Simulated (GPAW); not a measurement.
# ScF3 (Pm-3m) in GPAW: notebook

Runs on ScF3. Level: PBEsol. Tasks: relaxation of cell and atoms.

Program: GPAW 26.7.0. These are calculated values, not measurements. Logs are shortened: lines on timing, memory, paths and dates and some standing lists are left out, and cuts for length are marked. The log counts tension as positive stress, the text compression.

**1. Starting point**

Symmetry: Pm-3m, No. 221, cubic system. Conventional cell: a = 4.012 Å, b = 4.012 Å, c = 4.012 Å, α = 90.00°, β = 90.00°, γ = 90.00°. Around Sc (site symmetry m-3m) lie 6 F at 2.01 Å. F (site symmetry 4/mmm) is surrounded by 2 Sc at 2.01 Å.

**2. Relaxation of cell and atoms, PBEsol, target pressure 20 GPa, at which the enthalpy is minimised**

run.py reads:

```python
from ase import Atoms
from ase.filters import FrechetCellFilter
from ase.io import write
from ase.optimize import BFGS
from ase.units import GPa
from gpaw import GPAW, PW, setup_paths

setup_paths.insert(0, '.')

atoms = Atoms(['Sc', 'F', 'F', 'F'],
              cell=[[4.01245, 0.0, 0.0],
                    [0.0, 4.01245, 0.0],
                    [0.0, 0.0, 4.01245]],
              scaled_positions=[[0.0, 0.0, 0.0],
                                [0.0, 0.0, 0.5],
                                [0.0, 0.5, 0.0],
                                [0.5, 0.0, 0.0]],
              pbc=True)

calc = GPAW(mode=PW(800),
            xc='PBEsol',
            kpts={'size': (7, 7, 7), 'gamma': True},
            occupations={'name': 'fermi-dirac', 'width': 0.05},
            nbands=30,
            convergence={'density': 1e-05, 'forces': 0.0001},
            maxiter=150,
            txt='gpaw.txt')
atoms.calc = calc
opt = BFGS(FrechetCellFilter(atoms, scalar_pressure=20 * GPa), trajectory='relax.traj', logfile='-')
done = opt.run(fmax=0.02, steps=60)
calc.write('gs.gpw')
write('result.traj', atoms)
print('Converged:', done)
print('Cell:', atoms.cell.cellpar().round(4))
print('Volume:', round(atoms.get_volume(), 4))
print(atoms.get_scaled_positions().round(5))
```

Potentials or basis: PAW data sets generated in the run's folder for this functional, pw.

Run with:

```console
> gpaw-setup -f PBEsol F Sc
> OMP_NUM_THREADS=1 python run.py
```

gpaw.txt:

```text
__  _  _
 | _ |_)|_||  |
 |__||  | ||/\| - 26.7.0

Input parameters:
  mode=PW(ecut=800.0),
  convergence={'density': 1e-05, 'forces': 0.0001},
  kpts=MonkhorstPack(size=(7, 7, 7), gamma=True),
  maxiter=150,
  nbands=30,
  occupations=Occupations(name='fermi-dirac', width=0.05),
  xc=XC(name='PBEsol')

Diagonalizing LCAO Hamiltonian
Converting LCAO to pw mode
   .---------.
  /|         |
 * |         |
 | |         |
 | |         |
 F .---------.
 |F         /
 Sc---F----*

Atoms  # Å, Bohr magnetons
|   | symbol |        x |        y |        z |    initial magnetic moments |
|---|--------|----------|----------|----------|-----------------------------|
| 0 |     Sc | 0.000000 | 0.000000 | 0.000000 | ( 0.0000,  0.0000,  0.0000) |
| 1 |      F | 0.000000 | 0.000000 | 2.006225 | ( 0.0000,  0.0000,  0.0000) |
| 2 |      F | 0.000000 | 2.006225 | 0.000000 | ( 0.0000,  0.0000,  0.0000) |
| 3 |      F | 2.006225 | 0.000000 | 0.000000 | ( 0.0000,  0.0000,  0.0000) |

Unit cell  # Å
| periodic |        x |        y |        z |  lengths |    angles |
|----------|----------|----------|----------|----------|-----------|
|      yes | 4.012450 | 0.000000 | 0.000000 | 4.012450 | 90.000000 |
|      yes | 0.000000 | 4.012450 | 0.000000 | 4.012450 | 90.000000 |
|      yes | 0.000000 | 0.000000 | 4.012450 | 4.012450 | 90.000000 |

Number of symmetries: 48
Symmetry operations  # r_c * U_cc + t_c -> r_c
|    | kind |            matrix            |
|----|------|------------------------------|
|  0 |  E   |  1, 0, 0,  0, 1, 0,  0, 0, 1 |
|  1 |  σ   |  1, 0, 0,  0, 1, 0,  0, 0,-1 |
|  2 |  σ   |  1, 0, 0,  0, 0, 1,  0, 1, 0 |
|  3 |  C4  |  1, 0, 0,  0, 0, 1,  0,-1, 0 |
|  4 |  C4  |  1, 0, 0,  0, 0,-1,  0, 1, 0 |
|  5 |  σ   |  1, 0, 0,  0, 0,-1,  0,-1, 0 |
|  6 |  σ   |  1, 0, 0,  0,-1, 0,  0, 0, 1 |
|  7 |  C2  |  1, 0, 0,  0,-1, 0,  0, 0,-1 |
|  8 |  σ   |  0, 1, 0,  1, 0, 0,  0, 0, 1 |
[... 236 lines left out ...]
Stress tensor  # eV/Ang^3
|        x |        y |        z |
|----------|----------|----------|
| 0.003339 | 0.000000 | 0.000000 |
| 0.000000 | 0.003339 | 0.000000 |
| 0.000000 | 0.000000 | 0.003339 |

Forces  # eV/Ang
|        x |       y |       z |
|----------|---------|---------|
|  0.00000 | 0.00000 | 0.00000 |  # Sc   0
|  0.00000 | 0.00000 | 0.00000 |  # F    1
|  0.00000 | 0.00000 | 0.00000 |  # F    2
[... 500 lines left out ...]
|iter:   5| |  -25.944528 | -3.14 | -2.24 |      |
|iter:   6| |  -25.951152 | -3.65 | -2.61 |      |
|iter:   7| |  -25.951149c| -5.80 | -4.05 |      |
|iter:   8| |  -25.951148c| -7.45c| -4.44 |      |
|iter:   9| |  -25.951148c| -7.74c| -5.20c|      |
|iter:  10| |  -25.951148c| -8.60c| -5.92c|-23.66c|

Converged in 10 steps
Energy contributions relative to reference atoms: (reference = -28882.135062)
[... 47 lines left out ...]
Stress tensor  # eV/Ang^3
|         x |         y |         z |
|-----------|-----------|-----------|
| -0.146590 |  0.000000 |  0.000000 |
|  0.000000 | -0.146590 |  0.000000 |
|  0.000000 |  0.000000 | -0.146590 |

Forces  # eV/Ang
|        x |       y |       z |
|----------|---------|---------|
|  0.00000 | 0.00000 | 0.00000 |  # Sc   0
| -0.00000 | 0.00000 | 0.00000 |  # F    1
|  0.00000 | 0.00000 | 0.00000 |  # F    2
|  0.00000 | 0.00000 | 0.00000 |  # F    3

Interpolating wave functions to new cell
[... 5 lines left out ...]
Atoms  # Å, Bohr magnetons
|   | symbol |        x |         y |         z |    initial magnetic moments |
|---|--------|----------|-----------|-----------|-----------------------------|
| 0 |     Sc | 0.000000 | -0.000000 |  0.000000 | ( 0.0000,  0.0000,  0.0000) |
| 1 |      F | 0.000000 |  0.000000 |  1.910025 | ( 0.0000,  0.0000,  0.0000) |
| 2 |      F | 0.000000 |  1.910025 | -0.000000 | ( 0.0000,  0.0000,  0.0000) |
| 3 |      F | 1.910025 | -0.000000 | -0.000000 | ( 0.0000,  0.0000,  0.0000) |

Unit cell  # Å
| periodic |        x |         y |         z |  lengths |    angles |
|----------|----------|-----------|-----------|----------|-----------|
|      yes | 3.820051 | -0.000000 | -0.000000 | 3.820051 | 90.000000 |
|      yes | 0.000000 |  3.820051 | -0.000000 | 3.820051 | 90.000000 |
|      yes | 0.000000 | -0.000000 |  3.820051 | 3.820051 | 90.000000 |

Number of symmetries: 48
Symmetry operations  # r_c * U_cc + t_c -> r_c
|    | kind |            matrix            |
|----|------|------------------------------|
|  0 |  E   |  1, 0, 0,  0, 1, 0,  0, 0, 1 |
|  1 |  σ   |  1, 0, 0,  0, 1, 0,  0, 0,-1 |
|  2 |  σ   |  1, 0, 0,  0, 0, 1,  0, 1, 0 |
|  3 |  C4  |  1, 0, 0,  0, 0, 1,  0,-1, 0 |
|  4 |  C4  |  1, 0, 0,  0, 0,-1,  0, 1, 0 |
|  5 |  σ   |  1, 0, 0,  0, 0,-1,  0,-1, 0 |
|  6 |  σ   |  1, 0, 0,  0,-1, 0,  0, 0, 1 |
|  7 |  C2  |  1, 0, 0,  0,-1, 0,  0, 0,-1 |
|  8 |  σ   |  0, 1, 0,  1, 0, 0,  0, 0, 1 |
[... 173 lines left out ...]
SCF iterations
|iter     | |      energy | eigst |  dens |force |
|---------|-|-------------|-------|-------|------|
|iter:   1| |  -26.205756 | -0.67 |       |      |
|iter:   2| |  -26.181815 | -2.68 | -1.75 |      |
|iter:   3| |  -26.116004 | -1.84 | -1.81 |      |
|iter:   4| |  -26.116644 | -3.90 | -2.75 |      |
|iter:   5| |  -26.117175c| -4.77 | -3.09 |      |
|iter:   6| |  -26.117305c| -5.12 | -3.46 |      |
|iter:   7| |  -26.117304c| -7.56c| -4.89 |      |
|iter:   8| |  -26.117304c| -8.15c| -5.41c|      |
|iter:   9| |  -26.117304c| -8.95c| -6.20c|-23.15c|

Converged in 9 steps
Energy contributions relative to reference atoms: (reference = -28882.135062)
[... 68 lines left out ...]
Atoms  # Å, Bohr magnetons
|   | symbol |        x |         y |         z |    initial magnetic moments |
|---|--------|----------|-----------|-----------|-----------------------------|
| 0 |     Sc | 0.000000 | -0.000000 |  0.000000 | ( 0.0000,  0.0000,  0.0000) |
| 1 |      F | 0.000000 |  0.000000 |  1.908670 | ( 0.0000,  0.0000,  0.0000) |
| 2 |      F | 0.000000 |  1.908670 | -0.000000 | ( 0.0000,  0.0000,  0.0000) |
| 3 |      F | 1.908670 | -0.000000 | -0.000000 | ( 0.0000,  0.0000,  0.0000) |

Unit cell  # Å
| periodic |        x |         y |        z |  lengths |    angles |
|----------|----------|-----------|----------|----------|-----------|
|      yes | 3.817339 | -0.000000 | 0.000000 | 3.817339 | 90.000000 |
|      yes | 0.000000 |  3.817339 | 0.000000 | 3.817339 | 90.000000 |
|      yes | 0.000000 | -0.000000 | 3.817339 | 3.817339 | 90.000000 |

Number of symmetries: 48
Symmetry operations  # r_c * U_cc + t_c -> r_c
|    | kind |            matrix            |
|----|------|------------------------------|
|  0 |  E   |  1, 0, 0,  0, 1, 0,  0, 0, 1 |
|  1 |  σ   |  1, 0, 0,  0, 1, 0,  0, 0,-1 |
|  2 |  σ   |  1, 0, 0,  0, 0, 1,  0, 1, 0 |
|  3 |  C4  |  1, 0, 0,  0, 0, 1,  0,-1, 0 |
|  4 |  C4  |  1, 0, 0,  0, 0,-1,  0, 1, 0 |
|  5 |  σ   |  1, 0, 0,  0, 0,-1,  0,-1, 0 |
|  6 |  σ   |  1, 0, 0,  0,-1, 0,  0, 0, 1 |
|  7 |  C2  |  1, 0, 0,  0,-1, 0,  0, 0,-1 |
|  8 |  σ   |  0, 1, 0,  1, 0, 0,  0, 0, 1 |
[... 241 lines left out ...]
Forces  # eV/Ang
|        x |        y |        z |
|----------|----------|----------|
|  0.00000 | -0.00000 | -0.00000 |  # Sc   0
| -0.00000 |  0.00000 |  0.00000 |  # F    1
|  0.00000 |  0.00000 |  0.00000 |  # F    2
|  0.00000 |  0.00000 |  0.00000 |  # F    3

# Writing to gs.gpw (mode='')
```

stdout:

```text
Step          Energy          fmax
BFGS:    0      -18.601173        2.069912
BFGS:    1      -18.759756        1.796856
BFGS:    2      -19.135052        0.297043
BFGS:    3      -19.158622        0.034072
BFGS:    4      -19.157547        0.000608
Converged: True
Cell: [ 3.8173  3.8173  3.8173 90.     90.     90.    ]
Volume: 55.6266
[[0.  0.  0. ]
 [0.  0.  0.5]
 [0.  0.5 0. ]
 [0.5 0.  0. ]]
```

It took 2.4 min on 1 thread of Arm Neoverse V1, shared host; peak memory 0.23 GiB.

Results:

| Quantity | Value |
| --- | --- |
| Free energy | -26.1014 eV |
| Relaxed volume | 13.91 Å³/atom |
| Relaxed cell | a = 3.817 Å, b = 3.817 Å, c = 3.817 Å, α = 90.00°, β = 90.00°, γ = 90.00° |
| Space group after relaxing (to 0.05 Å) | Pm-3m (No. 221) |
| Energy change on relaxing (the enthalpy is what falls) | +140.9 meV/atom |
| Ionic steps | 5 |
| Pressure after relaxing | 20.0 GPa |
| Band gap on the k mesh | 7.04 eV, indirect (least direct gap 7.50 eV) |

The path:
```
step  energy change (eV)  largest force (eV/Å)  pressure (GPa)  volume (Å³)
   1              0.0000                0.0000           -0.53        64.60
   2              0.0183                0.0000            1.77        63.18
   3              0.7140                0.0000           23.49        54.60
   4              0.5478                0.0000           19.61        55.75
   5              0.5637                0.0000           19.99        55.63
```

Final structure:
```
Sc F
1.0
     3.81734    0.00000    0.00000
     0.00000    3.81734    0.00000
     0.00000    0.00000    3.81734
Sc F
1 3
Direct
  0.00000 0.00000 0.00000
  0.00000 0.00000 0.50000
  0.00000 0.50000 0.00000
  0.50000 0.00000 0.00000
```

Caveat: the real-space grid changes only in steps as the cell moves; an odd mesh through Γ misses points on the zone boundary, where band edges often lie.

**3. Relaxation of cell and atoms, PBEsol, target pressure 30 GPa, at which the enthalpy is minimised**

Edit run.py of step 2 so:

```diff
@@ -28,3 +28,3 @@
 atoms.calc = calc
-opt = BFGS(FrechetCellFilter(atoms, scalar_pressure=20 * GPa), trajectory='relax.traj', logfile='-')
+opt = BFGS(FrechetCellFilter(atoms, scalar_pressure=30 * GPa), trajectory='relax.traj', logfile='-')
 done = opt.run(fmax=0.02, steps=60)
```

Potentials or basis: PAW data sets generated in the run's folder for this functional, pw.

Run with:

```console
> gpaw-setup -f PBEsol F Sc
> OMP_NUM_THREADS=1 python run.py
```

Wall time 2.3 min (1 thread of Arm Neoverse V1, shared host); peak memory 0.24 GiB.

It converged, with:

| Quantity | Value |
| --- | --- |
| Free energy | -25.6491 eV |
| Relaxed volume | 13.23 Å³/atom |
| Relaxed cell | a = 3.754 Å, b = 3.754 Å, c = 3.754 Å, α = 90.00°, β = 90.00°, γ = 90.00° |
| Space group after relaxing (to 0.05 Å) | Pm-3m (No. 221) |
| Energy change on relaxing (the enthalpy is what falls) | +254.0 meV/atom |
| Ionic steps | 5 |
| Pressure after relaxing | 30.0 GPa |
| Band gap on the k mesh | 7.27 eV, indirect (least direct gap 7.68 eV) |

Step by step:
```csv
step,energy change (eV),largest force (eV/Å),pressure (GPa),volume (Å³)
1,0.0000,0.0000,-0.53,64.60
2,0.0354,0.0000,2.98,62.50
3,0.8485,0.0000,26.46,53.80
4,1.0407,0.0000,30.51,52.78
5,1.0160,0.0000,30.00,52.91
```

Final structure:
```xyz
4
Lattice="3.7541 0.0000 0.0000 0.0000 3.7541 0.0000 0.0000 0.0000 3.7541" Properties=species:S:1:pos:R:3 pbc="T T T"
Sc    0.0000    0.0000    0.0000
F     0.0000    0.0000    1.8770
F     0.0000    1.8770    0.0000
F     1.8770    0.0000    0.0000
```

Levels at points of the mesh, in eV from the valence-band top:
| k point | band 13 | band 14 | band 15 | band 16 | band 17 | band 18 | band 19 | band 20 |
| --- | --- | --- | --- | --- | --- | --- | --- | --- |
| (0.00, 0.00, 0.00) | -0.76 | -0.41 | -0.41 | -0.41 | 7.27 | 7.27 | 7.27 | 8.42 |

Caveat: the real-space grid changes only in steps as the cell moves; the volume moved by over 15 % at a fixed basis, so the end points are rough; an odd mesh through Γ misses points on the zone boundary, where band edges often lie. Expect the measured gap to be larger: semilocal functionals such as PBEsol lack the derivative discontinuity.

**4. For comparison**

An earlier run on the cell as given: functional PBEsol; potentials or basis PAW data sets generated in the run's folder for this functional; cutoff 800 eV; basis pw; k mesh 7 × 7 × 7; occupations fermi-dirac, width 0.05 eV; no spin polarisation.

* Pressure: -0.5 GPa
* Band gap on the k mesh: 6.30 eV, indirect (least direct gap 6.80 eV)

**5. The runs side by side**

```tsv
task	cell	optimizer	fmax	max steps	target pressure	convergence	gap on the mesh (eV)	pressure (GPa)
relaxation of cell and atoms	relaxed to 20 GPa	BFGS	0.02 eV/Å	60	20 GPa	density=1e-05 forces=0.0001	7.04	20.0
relaxation of cell and atoms	relaxed to 30 GPa	BFGS	0.02 eV/Å	60	30 GPa	density=1e-05 forces=0.0001	7.27	30.0
single point	as given	-	-	-	-	-	6.30	-0.5
```

Alike in all rows: level PBEsol; potentials or basis PAW data sets generated in the run's folder for this functional, pw; no spin polarisation; k mesh 7 × 7 × 7; cutoff (eV) 800; smearing fermi-dirac 0.05 eV.

Caveats: an odd mesh through Γ misses points on the zone boundary, where band edges often lie; the real-space grid changes only in steps as the cell moves (some runs); the volume moved by over 15 % at a fixed basis, so the end points are rough (some runs).

Absolute energies hang on the potentials; compare differences alone.
